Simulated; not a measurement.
The system is CuPd (Skaergaardite).

```
Pd Cu
1.0
     2.98800    0.00000    0.00000
     0.00000    2.98800    0.00000
     0.00000    0.00000    2.98800
Pd Cu
1 1
Direct
  0.50000 0.50000 0.50000
  0.00000 0.00000 0.00000
```

Base run:

```yaml
Program: an electronic-structure code
Functional: r2SCAN
Potentials_or_basis: built-in PAW
Cutoff: 500 eV
Density_cutoff: 2000 eV
k_mesh: 9 × 9 × 9
Occupations: methfessel-paxton, width 0.1 eV
Spin: no spin polarisation
```

Its results: band gap on the k mesh none (metal or under the smearing width); pressure -1.3 GPa.

The run is repeated on the same cell with these changes: functional from r2SCAN to PBEsol; cutoff from 500 eV to 420 eV; density cutoff from 2000 eV to 1680 eV; occupations from methfessel-paxton, width 0.1 eV to gaussian, width 0.05 eV. What comes out?

Band gap on the k mesh none (metal or under the smearing width); pressure -4.6 GPa.

Caveats: the PAW data sets come from PBE, with cores solved anew for the run's functional, which leaves a small shift of forces and pressure.

Not every run made on this cell is shown here.

Cost: of two timed runs behind this (inputs of 2 atoms), the shorter took 1.5 s of wall time and the longer 4.6 s, on one thread of Intel Xeon at 2.3 GHz. Of these: PBEsol single point, 1.5 s. The hosts were shared with other jobs. The program was a development build.
